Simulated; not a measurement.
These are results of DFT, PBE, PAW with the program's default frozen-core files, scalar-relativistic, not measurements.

Each compound is held at the geometry listed; prototypes and MP cells needn't be known phases (conventional cell, sites, settings):

GeSe2: Fm-3m, a = 6.60 Å, b = 6.60 Å, c = 6.60 Å, α = 90.00°, β = 90.00°, γ = 90.00°; Ge 4a (0.000 0.000 0.000), Se 8c (0.250 0.750 0.750); fluorite type, relaxed by us; 13×13×13 k mesh, smearing 0.05 eV, no spin
ZrSe2: Fm-3m, a = 6.60 Å, b = 6.60 Å, c = 6.60 Å, α = 90.00°, β = 90.00°, γ = 90.00°; Zr 4a (0.000 0.000 0.000), Se 8c (0.250 0.750 0.750); fluorite type, relaxed by us; 10×10×10 k mesh, smearing 0.05 eV, no spin
SiSe2: Fm-3m, a = 6.37 Å, b = 6.37 Å, c = 6.37 Å, α = 90.00°, β = 90.00°, γ = 90.00°; Si 4a (0.000 0.000 0.000), Se 8c (0.250 0.750 0.750); fluorite type, relaxed by us; 11×11×11 k mesh, smearing 0.03 eV, no spin
K2Se: Fm-3m, a = 7.68 Å, b = 7.68 Å, c = 7.68 Å, α = 90.00°, β = 90.00°, γ = 90.00°; K 8c (0.250 0.750 0.750), Se 4a (0.000 0.000 0.000); COD 1011376, reported; 7×7×7 k mesh, smearing 0.01 eV, no spin

Semilocal functionals give too small gaps and can close them; gaps under 0.4 eV may also close off the mesh.

The table gives the Bader charge on Se.

| compound | charge | gap |
| --- | --- | --- |
| GeSe2 (Fm-3m) | -0.35 e | none |
| ZrSe2 (Fm-3m) | ? | none |
| SiSe2 (Fm-3m) | -0.38 e | none |
| K2Se (Fm-3m) | ? | 2.15 eV |

(1) Fill in "charge" for the row "ZrSe2 (Fm-3m)".

(2) Give the missing entry: row "K2Se (Fm-3m)", column "charge".

Results:

(1) -0.95 e.

(2) -1.50 e.

Run times: 4 timed runs behind this (inputs of 3 atoms) needed 10 to 26 s of wall time each, on one thread (processor not recorded). The program was a development build.
